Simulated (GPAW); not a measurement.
The system is GaSb.

```xyz
2
Lattice="0.0000 3.0590 3.0590 3.0590 0.0000 3.0590 3.0590 3.0590 0.0000" Properties=species:S:1:pos:R:3 pbc="T T T"
Sb    4.5885    4.5885    4.5885
Ga    0.0000    0.0000    0.0000
```

* Program: GPAW 26.7.0
* Task: relaxation of cell and atoms
* Functional: PBEsol
* Dispersion: D3(BJ)
* Potentials or basis: PAW data sets generated in the run's folder for this functional
* Cutoff: 600 eV
* Basis: pw
* k mesh: 8 × 8 × 8
* Occupations: fermi-dirac, width 0.05 eV
* Spin: no spin polarisation

At the start: pressure -1.9 GPa; volume 28.62 Å³/atom.

How do energy, volume and symmetry change on relaxing?

Over 5 steps the energy falls by 6.2 meV/atom and the volume is 27.46 Å³/atom (-4.1 %); space group F-43m (No. 216, to 0.05 Å).

Step by step:
```tsv
step	energy change (eV)	largest force (eV/Å)	pressure (GPa)	volume (Å³)
1	0.0000	0.0000	-1.91	57.25
2	-0.0032	0.0000	-1.66	56.96
3	-0.0080	0.0000	-1.19	56.42
4	-0.0118	0.0000	-0.52	55.71
5	-0.0124	0.0000	0.28	54.93
```

Final structure:
```
CELL_PARAMETERS angstrom
0.00000 3.01712 3.01712
3.01712 0.00000 3.01712
3.01712 3.01712 0.00000
ATOMIC_POSITIONS crystal
Sb 0.75000 0.75000 0.75000
Ga 0.00000 0.00000 0.00000
```

Caveat: the real-space grid changes only in steps as the cell moves.

Timing: the PBEsol+D3(BJ) cell relaxation behind this (2 atoms in its input) took 75 s of wall time on one thread of Arm Neoverse V1. The host was shared with other jobs.
